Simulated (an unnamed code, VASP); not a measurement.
## PtSe2: VASP beside the unnamed code

Wanted: the spread between two codes on one cell, functional and k mesh. The cell is taken from a series of runs on this material, whose earlier steps may have relaxed, scaled, displaced or heated it; both programs get it as it stands.

Method: plane waves, with VASP 6.6.1 beside it; PBE, spin-orbit coupling, in the unnamed code.

## 1. Starting point

The cell holds 6 atoms: 4 Se and 2 Pt. Its edges and angles: a = 3.737 Å, b = 3.737 Å, c = 38.200 Å, α = 90.0°, β = 90.0°, γ = 120.0°. It derives from PtSe2. Vacuum lies along c.

Structure file:

```xyz
6
Lattice="3.7370 0.0000 0.0000 -1.8685 3.2364 0.0000 0.0000 0.0000 38.2000" Properties=species:S:1:pos:R:3
Se    1.8685    1.0788   15.3453
Se    0.0000    2.1576   17.9524
Se    1.8685    1.0788   20.2476
Se    0.0000    2.1576   22.8547
Pt    0.0000    0.0000   16.6667
Pt    0.0000    0.0000   21.5333
```

## 2. VASP: single point, PBE, spin-orbit coupling

A single point takes one fixed geometry, so differences don't come from the geometry; what else differs is listed under the comparison.

Lines of VASP's logs that name or quote its potential files are left out.

Contents of INCAR:

```
SYSTEM = PtSe2
PREC = Accurate
ENCUT = 400
EDIFF = 1E-06
NELM = 200
ISMEAR = -1
SIGMA = 0.02
LREAL = .FALSE.
ALGO = Normal
GGA = PE
LNONCOLLINEAR = .TRUE.
MAGMOM = 0 0 0 0 0 0 0 0 0 0 0 0 0 0 0 0 0 0
NBANDS = 56
GGA_COMPAT = .FALSE.
LASPH = .TRUE.
LSORBIT = .TRUE.
LMAXMIX = 4
LORBIT = 11
LWAVE = .FALSE.
LCHARG = .FALSE.
ISIF = 2
LDIPOL = .TRUE.
IDIPOL = 3
DIPOL = 0.5 0.5 0.5
LVHAR = .TRUE.
EFERMI = MIDGAP
NELMDL = -8
KPAR = 2
```

Contents of POSCAR:

```
PtSe2
1.0
    3.7370364377      0.0000000000      0.0000000000
   -1.8685182188      3.2363684899      0.0000000000
    0.0000000000      0.0000000000     38.2000000000
Se Pt
4 2
Direct
    0.6666666667      0.3333333333      0.4017085392
    0.3333333333      0.6666666667      0.4699591123
    0.6666666667      0.3333333333      0.5300408877
    0.3333333333      0.6666666667      0.5982914608
    0.0000000000      0.0000000000      0.4363005368
    0.0000000000      0.0000000000      0.5636994632
```

Contents of KPOINTS:

```
Automatic mesh
0
Gamma
6 6 1
0 0 0
```

PAW data sets: Se and Pt (PBE family, release 64).

Started as:

```console
$ mpirun -np 2 vasp_ncl
```

Numbers of over 12 decimals in the logs are rounded to 6 here.

Output:

```text
[banner, memory and clock lines left out]
running    2 mpi-ranks, on    1 nodes
 distrk:  each k-point on    1 cores,    2 groups
 distr:  one band on    1 cores,    1 groups

 POSCAR found type information on POSCAR SePt
 POSCAR found :  2 types and       6 ions
 LDA part: xc-table for (Slater+PW92), standard interpolation
 POSCAR, INCAR and KPOINTS ok, starting setup
 FFT: planning ... GRIDC
 FFT: planning ... GRID_SOFT
 FFT: planning ... GRID
 WAVECAR not read
 entering main loop
       N       E                     dE             d eps       ncg     rms          rms(c)
DAV:   1     0.331285868418E+03    0.33129E+03   -0.13147E+04   816   0.958E+02
DAV:   2     0.145830330079E+02   -0.31670E+03   -0.30298E+03  1136   0.204E+02
DAV:   3    -0.297220527914E+02   -0.44305E+02   -0.43660E+02   952   0.838E+01
DAV:   4    -0.309267624132E+02   -0.12047E+01   -0.11911E+01   992   0.155E+01
DAV:   5    -0.309595615628E+02   -0.32799E-01   -0.32763E-01   984   0.242E+00
DAV:   6    -0.309606081210E+02   -0.10466E-02   -0.10463E-02  1008   0.443E-01
DAV:   7    -0.309606359226E+02   -0.27802E-04   -0.27801E-04  1024   0.719E-02
DAV:   8    -0.309606367323E+02   -0.80970E-06   -0.80956E-06   952   0.115E-02    0.195E+01
DAV:   9    -0.296885884935E+02    0.12720E+01   -0.91273E+00   856   0.251E+01    0.118E+01
DAV:  10    -0.293935028382E+02    0.29509E+00   -0.27327E+00   856   0.144E+01    0.593E+00
DAV:  11    -0.293294945140E+02    0.64008E-01   -0.20868E-01   880   0.272E+00    0.196E+00
DAV:  12    -0.292931978635E+02    0.36297E-01   -0.85004E-02   840   0.254E+00    0.423E-01
DAV:  13    -0.292945312399E+02   -0.13334E-02   -0.17987E-02   880   0.682E-01    0.262E-01
DAV:  14    -0.292944532711E+02    0.77969E-04   -0.51079E-04   928   0.142E-01    0.167E-01
[...]
DAV:  18    -0.292944594402E+02   -0.13251E-04   -0.12490E-06   632   0.596E-03    0.182E-03
DAV:  19    -0.292944684452E+02   -0.90050E-05   -0.44858E-07   584   0.237E-03    0.138E-03
DAV:  20    -0.292944790760E+02   -0.10631E-04   -0.46908E-07   584   0.192E-03    0.985E-04
DAV:  21    -0.292944959815E+02   -0.16906E-04   -0.17782E-06   600   0.299E-03    0.584E-04
DAV:  22    -0.292944990541E+02   -0.30725E-05   -0.12537E-07   592   0.106E-03    0.391E-04
DAV:  23    -0.292945024459E+02   -0.33919E-05   -0.60948E-08   528   0.791E-04    0.307E-04
DAV:  24    -0.292945055152E+02   -0.30692E-05   -0.12748E-07   576   0.745E-04    0.144E-04
DAV:  25    -0.292945062223E+02   -0.70708E-06   -0.72311E-09   512   0.279E-04
   1 F= -.29294506E+02 E0= -.29294506E+02  d E =-.204069E-07  mag=     0.0000    -0.0000    -0.0000
```

OUTCAR, selected parts (step 2):

```text
ion  position               nearest neighbor table
   1  0.667  0.333  0.402-   5 2.53   5 2.53   5 2.53
   2  0.333  0.667  0.470-   5 2.51   5 2.51   5 2.51
   3  0.667  0.333  0.530-   6 2.51   6 2.51   6 2.51
   4  0.333  0.667  0.598-   6 2.53   6 2.53   6 2.53
   5  0.000  0.000  0.436-   2 2.51   2 2.51   2 2.51   1 2.53   1 2.53   1 2.53
   6  0.000  0.000  0.564-   3 2.51   3 2.51   3 2.51   4 2.53   4 2.53   4 2.53

  LATTYP: Found a hexagonal cell.
 ALAT       =     3.7370364377
 C/A-ratio  =    10.2220036215

 Subroutine GETGRP returns: Found 12 space group operations
 (whereof 12 operations were pure point group operations)

The static configuration has the point symmetry D_3d.

 Found      7 irreducible k-points:

   k-points           NKPTS =      7   k-points in BZ     NKDIM =      7   number of bands    NBANDS=     56

   dimension x,y,z NGX =    24 NGY =   24 NGZ =  250
   dimension x,y,z NGXF=    48 NGYF=   48 NGZF=  500

   ENCUT  =  400.0 eV  29.40 Ry    5.42 a.u.   6.09  6.09 62.29*2*pi/ulx,y,z

   NELECT =      44.0000    total number of electrons

 k-points in reciprocal lattice and weights: Automatic mesh
   0.00000000  0.00000000  0.00000000       0.028
   0.16666667  0.00000000  0.00000000       0.167
   0.33333333  0.00000000  0.00000000       0.167
   0.50000000  0.00000000  0.00000000       0.083
   0.16666667  0.16666667  0.00000000       0.167
   0.33333333  0.16666667  0.00000000       0.333
   0.33333333  0.33333333  0.00000000       0.056

 dipolmoment           0.000000      0.000000      0.000000 electrons x Angstroem

 average (electrostatic) potential at core
       1 -60.8221       2 -61.0975       3 -61.0975       4 -60.8221       5 -76.9384
       6 -76.9384

 E-fermi :  -1.7644

 k-point     1 :       0.0000    0.0000    0.0000
  band No.  band energies     occupation
    ...
     40      -2.9529      1.00000
     41      -2.5679      1.00000
     42      -2.5679      1.00000
     43      -2.0518      1.00000
     44      -2.0518      1.00000
     45      -0.2663      0.00000
     46      -0.2663      0.00000
     47      -0.2038      0.00000
     48      -0.2038      0.00000
     49       0.3257      0.00000
    ...

 k-point     2 :       0.1667    0.0000    0.0000
  band No.  band energies     occupation
    ...
     40      -2.9280      1.00000
     41      -2.7944      1.00000
     42      -2.7944      1.00000
     43      -2.1842      1.00000
     44      -2.1842      1.00000
     45      -1.0236      0.00000
     46      -1.0236      0.00000
     47      -0.6838      0.00000
     48      -0.6838      0.00000
     49      -0.5630      0.00000
    ...

 k-point     3 :       0.3333    0.0000    0.0000
  band No.  band energies     occupation
    ...
     40      -3.6818      1.00000
     41      -3.5105      1.00000
     42      -3.5105      1.00000
     43      -2.7688      1.00000
     44      -2.7688      1.00000
     45      -1.3655      0.00000
     46      -1.3655      0.00000
     47      -0.6804      0.00000
     48      -0.6804      0.00000
     49      -0.3993      0.00000
    ...

  Total        2.4468670      2.4468670      1.7097361      0.0000000      0.0000000      0.0000000
  in kB        8.4853992      8.4853992      5.9291305      0.0000000      0.0000000      0.0000000
  external PRESSURE =       7.6333096 kB  Pullay stress =       0.0000000 kB

  energy-cutoff  :      400.00
  volume of cell :      462.01
      direct lattice vectors                 reciprocal lattice vectors
     3.737036438  0.000000000  0.000000000     0.267591718  0.154494150  0.000000000
    -1.868518219  3.236368490  0.000000000     0.000000000  0.308988301  0.000000000
     0.000000000  0.000000000 38.200000000     0.000000000  0.000000000  0.026178010

 POSITION                                       TOTAL-FORCE (eV/Angst)
 -----------------------------------------------------------------------------------
      1.86852      1.07879     15.34527         0.000000      0.000000     -0.140805
     -0.00000      2.15758     17.95244        -0.000000      0.000000     -0.026147
      1.86852      1.07879     20.24756        -0.000000     -0.000000      0.026147
     -0.00000      2.15758     22.85473         0.000000     -0.000000      0.140805
      0.00000      0.00000     16.66668        -0.000000      0.000000     -0.132706
      0.00000      0.00000     21.53332         0.000000     -0.000000      0.132706
 -----------------------------------------------------------------------------------
    total drift:                               -0.000000      0.000000      0.000000

  FREE ENERGIE OF THE ION-ELECTRON SYSTEM (eV)
  ---------------------------------------------------
  free  energy   TOTEN  =       -29.2945062223 eV

  energy  without entropy=      -29.2945062018  energy(sigma->0) =      -29.29450621

 vacuum level on the upper side and lower side of the slab         2.945         2.945

 Spin-Orbit-Coupling matrix elements
 Ion:    1  E_soc:     -0.0303016
 Ion:    2  E_soc:     -0.0309793
 Ion:    3  E_soc:     -0.0309793
 Ion:    4  E_soc:     -0.0303016
 Ion:    5  E_soc:     -0.7317181
 Ion:    6  E_soc:     -0.7317181

 total charge
# of ion       s       p       d       tot
------------------------------------------
    1        1.479   2.244   0.055   3.777
    2        1.486   2.229   0.072   3.787
    3        1.486   2.229   0.072   3.787
    4        1.479   2.244   0.055   3.777
    5        0.678   0.703   7.987   9.367
    6        0.678   0.703   7.987   9.367
--------------------------------------------------
tot          7.285  10.351  16.226  33.862

 magnetization (x)
# of ion       s       p       d       tot
------------------------------------------
    1        0.000   0.000   0.000   0.000
    2       -0.000   0.000   0.000   0.000
    3        0.000   0.000   0.000   0.000
    4        0.000   0.000   0.000   0.000
    5       -0.000  -0.000   0.000  -0.000
    6       -0.000  -0.000   0.000  -0.000
--------------------------------------------------
tot          0.000   0.000   0.000   0.000

 magnetization (y)
# of ion       s       p       d       tot
------------------------------------------
    1       -0.000   0.000  -0.000  -0.000
    2        0.000  -0.000  -0.000  -0.000
    3        0.000  -0.000  -0.000  -0.000
    4       -0.000   0.000  -0.000  -0.000
    5        0.000   0.000   0.000   0.000
    6        0.000   0.000  -0.000  -0.000
--------------------------------------------------
tot         -0.000  -0.000  -0.000  -0.000

 magnetization (z)
# of ion       s       p       d       tot
------------------------------------------
    1        0.000   0.000   0.000   0.000
    2        0.000   0.000   0.000   0.000
    3        0.000   0.000   0.000   0.000
    4        0.000   0.000   0.000   0.000
    5        0.000   0.000   0.000   0.000
    6        0.000   0.000   0.000   0.000
--------------------------------------------------
tot          0.000   0.000   0.000   0.000

[... 3 further parts left out ...]
```

[end of part 1 of 2]

[Lines on the potential files, build, host, timing and source positions are cut from VASP's logs without a mark.]

[Logs are printed without paths, hosts, clocks, repeated set-up lines and the standing remarks that a program may print on its own settings, such as how far it seeks lower states.]

[Hosts, paths, dates, database ids (printed as entryN), source tags and the programs' standing remarks are cut or masked in the printed files.]

[VASP runs that did not converge can be left out without a line of their own.]
